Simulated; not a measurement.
GaAgS2, a database entry at a rescaled volume

```
CELL_PARAMETERS angstrom
3.99516 3.98671 0.00000
3.99516 -3.98671 0.00000
3.84628 0.00000 -4.84933
ATOMIC_POSITIONS crystal
S 0.99800 0.68000 0.77300
S 0.68000 0.99800 0.27300
Ga 0.61730 0.37470 0.98900
Ga 0.37470 0.61730 0.48900
S 0.51100 0.27500 0.71300
S 0.27500 0.51100 0.21300
Ag 0.09470 0.90530 0.00000
Ag 0.90530 0.09470 0.50000
```

Method: PBE, no spin polarisation; PAW, plane waves to 420 eV, 5×5×5 Γ-centred mesh, fermi-dirac occupations (width 0.1 eV), atoms fixed.

Q: What is the character of the valence top and the conduction bottom?

A: Within 0.7 eV of the edges, the states project mainly on S p (63 %) and Ag d (29 %) below the gap and on Ag s (29 %), S s (29 %) and Ga s (22 %) above it.

Q: Is the cell too large or too small?

A: The pressure is 10.4 GPa (compression positive), so with the atoms held at these fractions the cell would first expand; the forces are large, so a full relaxation may end otherwise. The principal stresses 8.3, 11.1, 11.8 GPa differ, so its shape would change too.

Q: Where is the largest force?

A: The largest is on Ga3 (and as large on other atoms): 0.95 eV/Å, components (-0.85, 0.12, 0.40). It makes 110° with the line to a nearest neighbour, S6 at 2.20 Å.

Q: What is the formation energy?

A: -0.42 eV an atom against the elements' usual phases (free molecules for gases, crystals otherwise, with no correction for O₂ or N₂), so it is bound against them; other compounds may still compete. Relaxing would lower it.

Q: Is there a gap, and of what kind?

A: The gap is 1.44 eV, direct at the points sampled.

Q: How is the charge shared?

A: Bader charges in e: Ga +1.25, Ag +0.38, S -0.81. In the mean Ga gives up most and S takes most.

Q: Describe some of the short contacts.

A: Ga–S at 2.20 Å: least valence density 0.66 e/Å³ and ELF 0.49 there. S–Ag at 2.43 Å: least valence density 0.50 e/Å³ and ELF 0.27 there. Both are smooth PAW fields, read partly inside the augmentation spheres.

Origin: a database entry at a rescaled volume. Caveats: atoms or cell far from equilibrium.

Cost: the run behind this (8 atoms in its input) took 5.1 min of wall time on one thread (processor not recorded). The program was a development build.
